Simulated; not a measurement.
The calculation used DFT PBE, scalar-relativistic, plane waves, PAW. All cells share a 420 eV cutoff and Γ-centred k meshes spaced at most about 0.3 Å⁻¹ (about 0.25 or finer for metals, 2π included). No spin polarisation.

These are static total energies at zero pressure.

Problem. Which of these relaxed structures of BiTe is the lowest in energy?
A.

```cif
data_structure
_symmetry_space_group_name_H-M 'P-3m1'
_symmetry_Int_Tables_number 164
_cell_length_a 4.4806
_cell_length_b 4.4806
_cell_length_c 25.0728
_cell_angle_alpha 90.000
_cell_angle_beta 90.000
_cell_angle_gamma 120.000
_cell_volume 435.91
loop_
_atom_site_label
_atom_site_type_symbol
_atom_site_symmetry_multiplicity
_atom_site_Wyckoff_symbol
_atom_site_fract_x
_atom_site_fract_y
_atom_site_fract_z
_atom_site_occupancy
Bi1 Bi 2 c 0.00000 0.00000 0.12968 1
Bi2 Bi 2 d 0.33333 0.66667 0.29187 1
Bi3 Bi 2 d 0.66667 0.33333 0.46666 1
Te1 Te 2 d 0.33333 0.66667 0.06204 1
Te2 Te 2 d 0.66667 0.33333 0.21134 1
Te3 Te 2 c 0.00000 0.00000 0.36058 1
```

B.

```cif
data_structure
_symmetry_space_group_name_H-M 'F-43m'
_symmetry_Int_Tables_number 216
_cell_length_a 7.2292
_cell_length_b 7.2292
_cell_length_c 7.2292
_cell_angle_alpha 90.000
_cell_angle_beta 90.000
_cell_angle_gamma 90.000
_cell_volume 377.81
loop_
_atom_site_label
_atom_site_type_symbol
_atom_site_symmetry_multiplicity
_atom_site_Wyckoff_symbol
_atom_site_fract_x
_atom_site_fract_y
_atom_site_fract_z
_atom_site_occupancy
Bi1 Bi 4 a 0.00000 0.00000 0.00000 1
Te1 Te 4 c 0.25000 0.25000 0.25000 1
```

C.

```cif
data_structure
_symmetry_space_group_name_H-M 'Fm-3m'
_symmetry_Int_Tables_number 225
_cell_length_a 6.5024
_cell_length_b 6.5024
_cell_length_c 6.5024
_cell_angle_alpha 90.000
_cell_angle_beta 90.000
_cell_angle_gamma 90.000
_cell_volume 274.93
loop_
_atom_site_label
_atom_site_type_symbol
_atom_site_symmetry_multiplicity
_atom_site_Wyckoff_symbol
_atom_site_fract_x
_atom_site_fract_y
_atom_site_fract_z
_atom_site_occupancy
Bi1 Bi 4 a 0.00000 0.00000 0.00000 1
Te1 Te 4 b 0.50000 0.00000 0.00000 1
```

D.

```cif
data_structure
_symmetry_space_group_name_H-M 'P6_3/mmc'
_symmetry_Int_Tables_number 194
_cell_length_a 5.4707
_cell_length_b 5.4707
_cell_length_c 6.5241
_cell_angle_alpha 90.000
_cell_angle_beta 90.000
_cell_angle_gamma 120.000
_cell_volume 169.09
loop_
_atom_site_label
_atom_site_type_symbol
_atom_site_symmetry_multiplicity
_atom_site_Wyckoff_symbol
_atom_site_fract_x
_atom_site_fract_y
_atom_site_fract_z
_atom_site_occupancy
Bi1 Bi 2 c 0.33333 0.66667 0.25000 1
Te1 Te 2 d 0.33333 0.66667 0.75000 1
```

Solution. A. The next of these, C, lies 128 meV/atom higher. Forms: A P-3m1; C rock salt type, Fm-3m; D P6_3/mmc; B zinc blende type, F-43m. Counting Te atoms around Bi (those within 1.25 times the shortest such distance or 1.15 times the sum of covalent radii; the shortest distance is added where it is long for a bond; a slash parts the counts of unlike sites): A has Bi 3 from 3.7 Å/6; C has Bi 6; D has Bi 5; B has Bi 4. Origin: A, reached from a cell as deposited in COD; B and D, invented; C, reached from a cell as deposited in COD, among other starts.

No dispersion correction is applied, so the spacing and binding between layers, chains or molecules are poorly described (P-3m1), and this can change margins and order among such cells. These runs have no spin–orbit coupling, which can matter for Bi and Te. In Fm-3m, F-43m an odd number of electrons in the primitive cell allows no gap without spin; a larger cell or a magnetic state could open one. Cells relaxed within their symmetry can be saddle points. Some types were kept out of the candidates beforehand, so the set may lack a known form.
